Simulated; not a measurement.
# W2N3 (Cm), clamped-ion strain scan

These are results of DFT PBEsol, scalar-relativistic, plane waves, PAW, not measurements. Cutoff 420 eV, Γ-centred 10×10×8 k-points, Gaussian smearing of 0.15 eV. Spin–orbit coupling is left out, which can shift energies with elements as heavy as these. No spin polarisation. Energies are free energies at this smearing, counted from the undisturbed cell; pressure is positive in compression.

Reference structure (relaxed at this level; it needn't be the usual structure):

```yaml
crystal:
  lattice:
    - [2.48905, -4.28291, 0.00089]
    - [2.48905, 4.28291, 0.00089]
    - [-1.67438, 0.00000, 5.04488]
  atoms:
    - { symbol: W, position: [0.00586, 0.66916, 0.00834] }
    - { symbol: W, position: [0.32314, 0.32314, 0.98401] }
    - { symbol: W, position: [0.66916, 0.00586, 0.00834] }
    - { symbol: W, position: [0.50836, 0.50836, 0.52310] }
    - { symbol: N, position: [0.90827, 0.90827, 0.74949] }
    - { symbol: N, position: [0.25234, 0.58838, 0.74715] }
    - { symbol: N, position: [0.58838, 0.25234, 0.74715] }
    - { symbol: N, position: [0.41959, 0.73617, 0.25074] }
    - { symbol: N, position: [0.09607, 0.09607, 0.25293] }
    - { symbol: N, position: [0.73617, 0.41959, 0.25074] }
```

The cell is strained by ε times the Voigt pattern (0, 0, 0, 1, 0, 0) (xx, yy, zz, yz, xz, xy; engineering shear) with fractional coordinates fixed. The cell is metallic on the mesh throughout.

| ε | ΔE (meV/atom) |
| --- | --- |
| -0.0600 | 31.0 |
| -0.0300 | 7.7 |
| 0.0000 | 0.0 |
| 0.0150 | 1.9 |
| 0.0375 | 12.1 |
| 0.0450 | 17.4 |
| 0.0525 | 23.7 |

Task: Predict the pressure (GPa) at each point.

Result:
```tsv
ε	pressure (GPa)
-0.0600	1.6
-0.0300	0.4
0.0000	0.0
0.0150	0.1
0.0375	0.6
0.0450	0.9
0.0525	1.2
```

Cost: 7 runs of about 24 core-minutes in all, on Intel Xeon Platinum 8259CL (Skylake/Cascade Lake) (shared hosts).